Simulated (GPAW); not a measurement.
# ZnSe (Stilleite) (F-43m) in GPAW: settings compared, part 3 of 3

GPAW 26.7.0. The steps go on from the part before.

**5. Band structure, PBE**

Contents of run.py:

```python
from ase.dft.bandgap import bandgap
from ase.io import read, write
from ase.units import GPa
from gpaw import GPAW, PW, setup_paths

setup_paths.insert(0, '.')

atoms = read('ZnSe.cif')

calc = GPAW(mode=PW(600),
            xc='PBE',
            kpts={'size': (7, 7, 7), 'gamma': True},
            occupations={'name': 'fermi-dirac', 'width': 0.05},
            setups={'Se': 'jth', 'Zn': 'jth'},
            nbands=-9,
            convergence={'density': 1e-05, 'energy': 1e-05},
            maxiter=150,
            txt='gpaw.txt')
atoms.calc = calc
energy = atoms.get_potential_energy()
forces = atoms.get_forces()
stress = atoms.get_stress()
calc.write('gs.gpw')
write('result.traj', atoms)
print(f'Energy: {energy:.6f} eV')
print('Forces (eV/A):')
print(forces.round(4))
print('Stress (GPa):', (stress / GPa).round(3))
print('Fermi level:', round(calc.get_fermi_level(), 4), 'eV')
print(f'Gap: {bandgap(calc)[0]:.4f} eV, direct: {bandgap(calc, direct=True)[0]:.4f} eV')

path = atoms.cell.bandpath('GXWKGLUWLK,UX', npoints=80, eps=1e-4)
bs_calc = calc.fixed_density(kpts=path, symmetry='off', nbands=-19,
                             convergence={'bands': 'CBM+6.0', 'eigenstates': 1e-6}, txt='bands.txt')
bs = bs_calc.band_structure()
bs.write('bs.json')
print(f'Gap on the path: {bandgap(bs_calc)[0]:.4f} eV')
```

Contents of ZnSe.cif:

```cif
data_ZnSe
_cell_length_a 4.00759839
_cell_length_b 4.00759839
_cell_length_c 4.00759839
_cell_angle_alpha 60.00000000
_cell_angle_beta 60.00000000
_cell_angle_gamma 60.00000000
_space_group_name_H-M_alt 'P1'
_space_group_name_Hall 'P 1'
_space_group_IT_number 1
loop_
_space_group_symop_operation_xyz
'x,y,z'
loop_
_atom_site_label
_atom_site_type_symbol
_atom_site_symmetry_multiplicity
_atom_site_Wyckoff_symbol
_atom_site_fract_x
_atom_site_fract_y
_atom_site_fract_z
_atom_site_occupancy
Se1 Se 1 a 0.7500000000 0.7500000000 0.7500000000 1
Zn1 Zn 1 a 0.0000000000 0.0000000000 0.0000000000 1
```

Potentials or basis: JTH PAW 2.0, PBE, pw.

Started as:

```
> OMP_NUM_THREADS=1 python run.py
```

gpaw.txt:

```text
__  _  _
 | _ |_)|_||  |
 |__||  | ||/\| - 26.7.0

Input parameters:
  mode=PW(ecut=600.0),
  convergence={'density': 1e-05, 'energy': 1e-05},
  kpts=MonkhorstPack(size=(7, 7, 7), gamma=True),
  maxiter=150,
  nbands=-9,
  occupations=Occupations(name='fermi-dirac', width=0.05),
  setups={'Se': 'jth', 'Zn': 'jth'},
  xc=XC(name='PBE')

Diagonalizing LCAO Hamiltonian
Converting LCAO to pw mode

                         Se

       Zn

Atoms  # Å, Bohr magnetons
|   | symbol |        x |        y |        z |    initial magnetic moments |
|---|--------|----------|----------|----------|-----------------------------|
| 0 |     Se | 6.011398 | 3.470682 | 2.454143 | ( 0.0000,  0.0000,  0.0000) |
| 1 |     Zn | 0.000000 | 0.000000 | 0.000000 | ( 0.0000,  0.0000,  0.0000) |

Unit cell  # Å
| periodic |        x |        y |        z |  lengths |    angles |
|----------|----------|----------|----------|----------|-----------|
|      yes | 4.007598 | 0.000000 | 0.000000 | 4.007598 | 60.000000 |
|      yes | 2.003799 | 3.470682 | 0.000000 | 4.007598 | 60.000000 |
|      yes | 2.003799 | 1.156894 | 3.272190 | 4.007598 | 60.000000 |

Number of symmetries: 24
Symmetry operations  # r_c * U_cc + t_c -> r_c
|    | kind |            matrix            |
|----|------|------------------------------|
|  0 |  E   |  1, 0, 0,  0, 1, 0,  0, 0, 1 |
|  1 |  σ   |  1, 0, 0,  0, 0, 1,  0, 1, 0 |
|  2 |  σ   |  1, 0,-1,  0, 1,-1,  0, 0,-1 |
|  3 |  C3  |  1, 0,-1,  0, 0,-1,  0, 1,-1 |
|  4 |  C3  |  1,-1, 0,  0,-1, 1,  0,-1, 0 |
|  5 |  σ   |  1,-1, 0,  0,-1, 0,  0,-1, 1 |
|  6 |  σ   |  0, 1, 0,  1, 0, 0,  0, 0, 1 |
|  7 |  C3  |  0, 1, 0,  0, 0, 1,  1, 0, 0 |
|  8 |  C2  |  0, 1,-1,  1, 0,-1,  0, 0,-1 |
|  9 |  S4  |  0, 1,-1,  0, 0,-1,  1, 0,-1 |
| 10 |  C3  |  0, 0, 1,  1, 0, 0,  0, 1, 0 |
| 11 |  σ   |  0, 0, 1,  0, 1, 0,  1, 0, 0 |
| 12 |  S4  |  0, 0,-1,  1, 0,-1,  0, 1,-1 |
| 13 |  C3  |  0, 0,-1,  0, 1,-1,  1, 0,-1 |
| 14 |  S4  |  0,-1, 1,  1,-1, 0,  0,-1, 0 |
| 15 |  C2  |  0,-1, 1,  0,-1, 0,  1,-1, 0 |
| 16 |  C3  |  0,-1, 0,  1,-1, 0,  0,-1, 1 |
| 17 |  S4  |  0,-1, 0,  0,-1, 1,  1,-1, 0 |
| 18 |  S4  | -1, 1, 0, -1, 0, 1, -1, 0, 0 |
| 19 |  C3  | -1, 1, 0, -1, 0, 0, -1, 0, 1 |
| 20 |  C3  | -1, 0, 1, -1, 1, 0, -1, 0, 0 |
| 21 |  S4  | -1, 0, 1, -1, 0, 0, -1, 1, 0 |
| 22 |  σ   | -1, 0, 0, -1, 1, 0, -1, 0, 1 |
| 23 |  C2  | -1, 0, 0, -1, 0, 1, -1, 1, 0 |

BZ-sampling:
  Number of BZ points: 343
  Number of IBZ points: 20

  Monkhorst-Pack size: [7, 7, 7]
  Monkhorst-Pack shift: [0, 0, 0]

K-points  # in reciprocal-cell coordinates
|     |                                coordinates |     weight |
|-----|--------------------------------------------|------------|
|   0 | (  0.00000000,   0.00000000,   0.00000000) | 0.00291545 |
|   1 | (  0.14285714,   0.14285714,   0.00000000) | 0.01749271 |
|   2 | (  0.14285714,   0.14285714,   0.14285714) | 0.02332362 |
|   3 | (  0.28571429,   0.14285714,   0.14285714) | 0.03498542 |
|   4 | (  0.28571429,   0.28571429,   0.00000000) | 0.01749271 |
|   5 | (  0.28571429,   0.28571429,   0.14285714) | 0.06997085 |
|   6 | (  0.28571429,   0.28571429,   0.28571429) | 0.02332362 |
|   7 | (  0.42857143,  -0.28571429,  -0.28571429) | 0.03498542 |
|   8 | (  0.42857143,   0.28571429,  -0.42857143) | 0.13994169 |
|   9 | (  0.42857143,   0.28571429,  -0.28571429) | 0.06997085 |
| ... |                                            |            |
|  19 | (  0.42857143,   0.42857143,   0.42857143) | 0.02332362 |

Plane wave coefficients: 1532
Cutoff: 600.0 eV

Spin-components: 1 (collinear spins)
Bands:           18
Projectors:      10
Spin-degeneracy: 2
Datatype:        complex128

Parallelization:
  kpt:    1
  domain: 1
  band:   1

Density:
  Valence electrons: 18.0
  Components: 1
  Grid points: [24 24 24]
  Charge: 0.0  # |e|

Potential:
  Grid points: [24 24 24]

species:
  Se:
    name:    Selenium
    Z:       34.0
    valence: 6
    core:    28
    charge:  0.0  # [|e|]
    compensation charges:
      type: bessel
      rc: 1.06  # [Å]
      lmax: 2
    cutoffs:
      filter: 1.17  # [Å]
      core: 2.70  # [Å]
    projectors
    | kind |    occ | energy [eV] | rcut [Å] |
    |------|--------|-------------|----------|
    |   4s |  2.000 |     -17.287 |    1.170 |
    |    s |        |      20.409 |    1.170 |
    |   4p |  4.000 |      -6.511 |    1.008 |
    |    p |        |      40.817 |    1.008 |

    Using partial waves for Se as LCAO basis

  Zn:
    name:    Zinc
    Z:       30.0
    valence: 12
    core:    18
    charge:  0.0  # [|e|]
    compensation charges:
      type: sinc
      rc: 0.96  # [Å]
      lmax: 2
    cutoffs:
      filter: 1.22  # [Å]
      core: 2.29  # [Å]
    projectors
    | kind |    occ | energy [eV] | rcut [Å] |
    |------|--------|-------------|----------|
    |   4s |  2.000 |      -5.979 |    1.114 |
    |    s |        |      54.423 |    1.114 |
    |    p |        |       0.000 |    1.221 |
    |    p |        |      68.028 |    1.221 |
    |   3d | 10.000 |     -10.140 |    1.059 |
    |    d |        |      40.817 |    1.059 |

    Using partial waves for Zn as LCAO basis

Reference energy: -114994.835229  # eV

eigensolver:
  PPCG
  Converge bands: occupied
  niter=2

density mixing:
  MSR1-Mixer
  Pratt-step length: 0.05
  Maximum mixing coefficient: 0.75
  Old densities: 10
  SVD Regularization: 0.005
  Good broyden scale: 1.0
  Trust region scale: 1.0
  Backstep threshold: 4.0
  History deletion threshold: 6.0
  Fourier metric: weight=20.0, sigma=0.015

occupation numbers:
  Fermi-Dirac:
    width: 0.0500  # eV

poisson solver:
  ecut: 4800.0  # eV

xc functional:
  name: PBE with 2 nearest neighbor stencil

convergence criteria:
- Maximum integral of absolute [dens]ity change: 1e-05 electrons / valence electron
- Maximum [total energy] change in last 3 cyles: 1e-05 eV / valence electron
- Maximum integral of absolute [eigenst]ate change: 4e-08 eV^2 / valence electron
maximum number of iterations: 150

SCF iterations
|iter     | |      energy | eigst |  dens |
|---------|-|-------------|-------|-------|
|iter:   1| |   -6.228951 | +0.41 |       |
|iter:   2| |   -6.181054 | -1.80 | -1.24 |
|iter:   3| |   -5.979298 | -1.26 | -1.28 |
|iter:   4| |   -5.974689 | -2.19 | -1.87 |
|iter:   5| |   -5.975629 | -3.30 | -2.44 |
|iter:   6| |   -5.975583 | -4.21 | -3.09 |
|iter:   7| |   -5.975603c| -5.16 | -3.45 |
|iter:   8| |   -5.975605c| -5.88 | -4.01 |
|iter:   9| |   -5.975605c| -6.98 | -4.76 |
|iter:  10| |   -5.975605c| -7.56c| -5.55c|

Converged in 10 steps
Energy contributions relative to reference atoms: (reference = -114994.835229)

Energy contributions:
  Kinetic:          11.034931
  Coulomb:          -9.209006
  Zero:              0.091835
  External:          0.000000
  Xc:               -7.893366
  Entropy:          -0.000000
  Spinorbit:         0.000000
  ----------------------------
  Free energy:      -5.975605
  Extrapolated:     -5.975605

dipole moment: (-14.686013, -8.478974, -5.995540)  # |e|*Ang

Fermi level: 3.573
Eigenvalues  # (at kpt = [0.000, 0.000, 0.000])
| band index |      eig [eV] | occ [0-2] |
|------------|---------------|-----------|
|          0 |       -10.369 |     2.000 |
|          1 |        -3.643 |     2.000 |
|          2 |        -3.643 |     2.000 |
|          3 |        -3.643 |     2.000 |
|          4 |        -3.274 |     2.000 |
|          5 |        -3.274 |     2.000 |
[... 10 lines left out ...]
|         16 |        16.045 |     0.000 |
|         17 |        16.045 |     0.000 |

Gap: 1.301 eV
Transition (v -> c):
  (s=0, k=0, n=8, [0.00, 0.00, 0.00]) -> (s=0, k=0, n=9, [0.00, 0.00, 0.00])
No difference between direct/indirect transitions

Forces  # eV/Ang
|        x |        y |        z |
|----------|----------|----------|
| -0.00000 | -0.00000 |  0.00000 |  # Se   0
|  0.00000 |  0.00000 | -0.00000 |  # Zn   1

Stress tensor  # eV/Ang^3
|         x |         y |         z |
|-----------|-----------|-----------|
| -0.018815 |  0.000000 |  0.000000 |
|  0.000000 | -0.018815 |  0.000000 |
|  0.000000 | -0.000000 | -0.018815 |

# Writing to gs.gpw (mode='')
```

Results:

```
Free energy             : -5.9756 eV
Pressure                : 3.0 GPa
Band gap on the k mesh  : 1.30 eV, direct
Band gap along the path : 1.30 eV, direct
```

Levels at the corners of the path, in eV from the valence-band top:
```csv
point,band 7,band 8,band 9,band 10,band 11,band 12
Γ,0.00,0.00,0.00,1.30,5.81,5.81
X,-4.75,-2.19,-2.19,3.00,3.46,10.75
W,-4.69,-2.76,-2.66,5.50,5.55,6.99
K,-4.72,-3.08,-1.79,3.59,5.61,9.08
Γ,0.00,0.00,0.00,1.30,5.81,5.81
L,-5.22,-0.87,-0.87,2.55,6.39,6.39
U,-4.72,-3.08,-1.79,3.59,5.61,9.08
W,-4.69,-2.76,-2.66,5.50,5.55,6.99
L,-5.22,-0.87,-0.87,2.55,6.39,6.39
K,-4.72,-3.08,-1.79,3.59,5.61,9.08
U,-4.72,-3.08,-1.79,3.59,5.61,9.08
X,-4.75,-2.19,-2.19,3.00,3.46,10.75
```

Caveat: the program truncates these outside data sets.

**6. Equation of state, OLYP+D4**

Contents of run.py:

```python
from ase import Atoms
from ase.calculators.mixing import SumCalculator
from ase.eos import EquationOfState
from ase.io import Trajectory
from ase.units import GPa
from dftd4.ase import DFTD4
from gpaw import GPAW, PW, setup_paths

setup_paths.insert(0, '.')

atoms = Atoms(['Se', 'Zn'],
              cell=[[0.0, 2.8338, 2.8338],
                    [2.8338, 0.0, 2.8338],
                    [2.8338, 2.8338, 0.0]],
              scaled_positions=[[0.75, 0.75, 0.75],
                                [0.0, 0.0, 0.0]],
              pbc=True)

traj = Trajectory('eos.traj', 'w')
volumes, energies = [], []
for x in [0.94, 0.96, 0.98, 1.0, 1.02, 1.04, 1.06]:
    a = atoms.copy()
    a.set_cell(atoms.cell * x**(1 / 3), scale_atoms=True)
    calc = GPAW(mode=PW(600),
                xc='GGA_X_OPTX+GGA_C_LYP',
                kpts={'size': (7, 7, 7), 'gamma': True},
                occupations={'name': 'fermi-dirac', 'width': 0.05},
                nbands=18,
                convergence={'density': 1e-05, 'energy': 1e-05},
                eigensolver='davidson',
                maxiter=150,
                txt=f'eos-{x:.2f}.txt')
    a.calc = SumCalculator([calc, DFTD4(method='olyp')])
    energies.append(a.get_potential_energy())
    volumes.append(a.get_volume())
    p = -a.get_stress()[:3].mean() / GPa
    calc.write(f'eos-{x:.2f}.gpw')
    traj.write(a)
    print(f'{x:.2f} {volumes[-1]:10.4f} A^3 {energies[-1]:14.6f} eV {p:9.3f} GPa', flush=True)

v0, e0, B = EquationOfState(volumes, energies, eos='birchmurnaghan').fit()
print(f'V0 = {v0:.4f} A^3, E0 = {e0:.6f} eV, B0 = {B / GPa:.2f} GPa')
```

Potentials or basis: PAW data sets generated in the run's folder for this functional, pw.

Started as:

```
> gpaw-setup -f GGA_X_OPTX+GGA_C_LYP Se Zn
> OMP_NUM_THREADS=1 python run.py
```

Results (log left out):

| Quantity | Value |
| --- | --- |
| Equilibrium volume | 22.20 Å³/atom |
| Bulk modulus | 63 GPa |
| Pressure derivative of the bulk modulus | 4.6 |

Energy against volume, from the lowest point:
| volume (Å³/atom) | energy (meV/atom) |
| --- | --- |
| 21.391 | 6.09 |
| 21.846 | 1.04 |
| 22.301 | 0.00 |
| 22.757 | 2.57 |
| 23.212 | 8.33 |
| 23.667 | 16.94 |
| 24.122 | 28.11 |

**7. The runs side by side**

| task | level | potentials or basis | band path | band points | data set | eigensolver | gap on the mesh (eV) | pressure (GPa) |
| --- | --- | --- | --- | --- | --- | --- | --- | --- |
| equation of state | SCAN | GPAW PAW data sets (gpaw-data 1.2.1), pw | - | - | - | - | - | - |
| equation of state | vdW-DF | GPAW PAW data sets (gpaw-data 1.2.1), pw | - | - | - | - | - | - |
| band structure | LDA | PAW data sets generated in the run's folder for this functional, pw | GXWKGLUWLK,UX | 80 | - | - | 1.04 | -3.6 |
| band structure | PBE | JTH PAW 2.0, PBE, pw | GXWKGLUWLK,UX | 80 | Se jth, Zn jth | - | 1.30 | 3.0 |
| equation of state | OLYP+D4 | PAW data sets generated in the run's folder for this functional, pw | - | - | - | davidson | - | - |

Alike in all rows: no spin polarisation; cell as given; k mesh 7 × 7 × 7; cutoff (eV) 600; smearing fermi-dirac 0.05 eV.

Caveats: the PAW data sets were made with another functional, which shifts forces and pressure a little (some runs); the minimum lies near or beyond the end of the volumes run (some runs); the program truncates these outside data sets (some runs).

Absolute energies hang on the potentials; compare differences alone.

**8. How close it comes**

Step 4. Measured gap of ZnSe: 2.695 eV (an exciton energy, a little under the gap; 300 K; “Alloy Disordering Effects on the Thermal Conductivity and Energy Gap Temperature Dependence of Cd1−xZnxSe Ternary Crystals Grown by the Bridgman Method”, 2023, pmc:10253836). This calculation gives 1.04 eV (-1.65 eV). So large a miss can be the level of theory's own, or it may mean another phase, state or a wrong row. Spin-orbit coupling on Se is left out. The value is that of LDA, without temperature or zero-point motion. Semilocal functionals fall short of measured gaps as a rule.

Step 5. Measured gap of ZnSe: 2.695 eV (an exciton energy, a little under the gap; 300 K; “Alloy Disordering Effects on the Thermal Conductivity and Energy Gap Temperature Dependence of Cd1−xZnxSe Ternary Crystals Grown by the Bridgman Method”, 2023, pmc:10253836). This calculation gives 1.30 eV (-1.39 eV). So large a miss can be the level of theory's own, or it may mean another phase, state or a wrong row. Spin-orbit coupling on Se is left out. The value is that of PBE, without temperature or zero-point motion. Semilocal functionals fall short of measured gaps as a rule.
